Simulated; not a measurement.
## MnSe: does the functional change the magnetic order?

```xyz
4
Lattice="0.0000 5.8200 5.8200 2.9100 0.0000 2.9100 2.9100 2.9100 0.0000" Properties=species:S:1:pos:R:3 pbc="T T T"
Mn    0.0000    0.0000    0.0000
Se    1.4550    1.4550    1.4550
Mn    0.0000    2.9100    2.9100
Se    1.4550    4.3650    4.3650
```

The same starts (parallel, antiparallel patterns that fit this cell, and no moments) were run with plane-wave PAW DFT (atoms fixed, collinear spin, no spin-orbit coupling; 4×8×8 Γ-centred mesh, fermi-dirac occupations of width 0.050 eV) at these levels: PBE, 420 eV; r2SCAN, 500 eV.

Q: Which order does each level favour, and how strongly?

A: The runs give, at zero smearing:

```csv
level,lowest state,mean moment on Mn (μB),parallel less best compensated antiparallel (meV per Mn),gain over no moments (meV per Mn)
PBE,"antiparallel, compensated",4.07,+201,1902
r2SCAN,"antiparallel, compensated",4.27,+122,3208
```

Site moments are taken in small spheres that don't touch (radius about 0.4 of the atom's shortest bond), so those of the magnetic atoms read low. Both levels favour antiparallel moments: the difference runs from +122 to +201 meV per Mn. The moment grows from 4.07 μB under PBE to 4.27 μB under r2SCAN.

The cell is that of a Crystallography Open Database entry, unchanged but doubled along one cell vector so that moments can oppose.

Caveats: only orders that fit this cell were tried, so the true order may need a larger cell or canted moments; atoms and cell are held at the entry's values; differences under about 5 meV per magnetic atom weren't tested against a denser mesh or another U, and are taken as unresolved; the state without moments isn't the paramagnet, so the last column is no ordering energy, and a U inflates it; the nearest magnetic atoms form triangles, which frustrates antiparallel coupling, so the true order may be non-collinear or need another cell.
